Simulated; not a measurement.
ThAs2 single point

The input, for the program (plane waves, PAW):

```yaml
crystal:
  lattice:
    - [4.122156, 0.0, 0.0]
    - [0.0, 4.122156, 0.0]
    - [0.0, 0.0, 8.650877]
  atoms:
    - { symbol: As, position: [0.0, 0.0, 0.0] }
    - { symbol: As, position: [0.5, 0.5, 0.0] }
    - { symbol: As, position: [0.5, 0.0, 0.64] }
    - { symbol: As, position: [0.0, 0.5, 0.36] }
    - { symbol: Th, position: [0.5, 0.0, 0.28] }
    - { symbol: Th, position: [0.0, 0.5, 0.72] }
  symmetry: { tolerance: 0.0003 }
kpoints:
  mp_grid: { grid: [8, 8, 4], shift: [0, 0, 0] }
  band_path:
    path:
      - [0.0, 0.0, 0.0]
      - [0.0, 0.5, 0.0]
      - [0.5, 0.5, 0.0]
      - [0.0, 0.0, 0.0]
      - [0.0, 0.0, 0.5]
      - [0.0, 0.5, 0.5]
      - [0.5, 0.5, 0.5]
      - [0.0, 0.0, 0.5]
    npoints: 7
magnetization:
  spin_polarized: false
scf:
  occupations: { method: fermi_dirac }
  lower_state_search: "off"
  max_iter: 200
hamiltonian:
  pseudopotentials: { kind: paw }
  xc: pbe
basis:
  ecutwfc: 420
  fft_grid_basis: typed
output:
  forces: true
  stress: true
  eigenvalues: true
  bader: true
  populations: true
  elf: true
  write_potential: true
  volumetric_format: npy
  dos:
    e_range: [-12, 8]
    de: 0.05
    projected: { site_lists: { As: [As], Th: [Th] } }
checkpoint:
  read: saved_state
```

The saved state is an earlier solution for the same cell, perhaps on another mesh. 

Excerpt of what it printed:

```
Pseudopotentials: kind: paw
Pseudopotential: As, paw, valence charge 15, recommended cutoff 420 eV (normal), As.paw
Pseudopotential: Th, paw, valence charge 12, recommended cutoff 420 eV (normal), Th.paw
Functional definition: PBE
  exchange = pbe_x(kappa = kappa, mu = beta*pi^2/3)
  correlation = pbe_c(beta = beta)
Crystal: 6 atoms, lattice volume = 146.997 Å³
Basis set: ecut = 420 eV, 2853 PW (Γ), exchange–correlation on 60×60×120 points (8 copies of the dense FFT grid, shifted against one another)
Bands: 51, of which v1, the nominal top of the filled ones, is band 42 counted from 1 (41 counted from 0)
Symmetry: 16 space group operations
Space group: P4/nmm (ITA 129), of the structure as read, at distance tolerance 1.6e-3 Å
k-points: 45 of 256
Initial density: read from a saved state, or passed on in memory by an earlier SCF of this step, an earlier step, the calling program or the single point that the run made first
Functional: x = pbe(κ = 0.804, μ = 0.2195), c = pbe(β = 0.0667)
SCF iter   1: F=—  Δρ=9.59e-4  dr2=9.98e-4
SCF iter   2: F=—  Δρ=5.37e-4  dr2=3.62e-4
SCF iter   3: F=—  Δρ=9.51e-5  dr2=4.13e-5
SCF iter   4: F=—  Δρ=7.04e-5  dr2=7.40e-6
SCF iter   5: F=—  Δρ=1.52e-5  dr2=7.81e-7
SCF iter   6: F=—  Δρ=4.68e-6  dr2=1.87e-7
SCF iter   7: F=-45898.1858 eV  Δρ=2.52e-6  dr2=3.46e-8
Free energy (F): -45898.1858 eV
Harris-Foulkes:  -45898.1858 eV  (|F-HF|=4.44e-8)
Internal energy: -45898.0995 eV  (E = F + TS)
E sigma→0 (E₀):  -45898.1426 eV
Entropy (-TS):   -0.0862 eV (-14.375 meV/atom)
Fermi energy:    12.4604 eV
--- Per-component energies (eV) ---
  E_band       = -827.0737
  E_kinetic    = 863.0662
  E_local      = -7559.6426  (includes V_loc(G=0)·N_el)
  E_nonlocal   = -2365.1785
  E_hartree    = 4036.3596
  E_xc         = -1095.6476
  E_vxc        = -673.5490  (∫ρ·V_xc dr)
  E_paw        = -31437.8511  (= ΣΔE_a)
  E_vpaw       = 835.5097  (= ΣTr[D̂ρ^β])
  E_aug_tail   = 0.0000  (compensation charges beyond the density's cutoff)
  E_ewald      = -8339.2055
  E_smearing   = -0.0862  (= −TS)
--- Stress (GPa, compression-positive) ---
       -0.3865       0.0000       0.0000
        0.0000      -0.3865       0.0000
        0.0000       0.0000      -1.6643
  P = ⅓ Tr σ = -0.8124 GPa (-8.124 kbar)
--- Löwdin populations: 6 sites ---
  site symbol       q [e]
     0     As     15.0131
     1     As     15.0131
     2     As     15.2184
     3     As     15.2184
     4     Th     11.7018
     5     Th     11.7018
  spilling = 0.0016 (of n_electrons = 84.0000)
```

Origin: a database entry at a rescaled volume.

Cost: the run behind this (6 atoms in its input) took 63 s (wall time) on one thread (processor not recorded). The program was a development build.
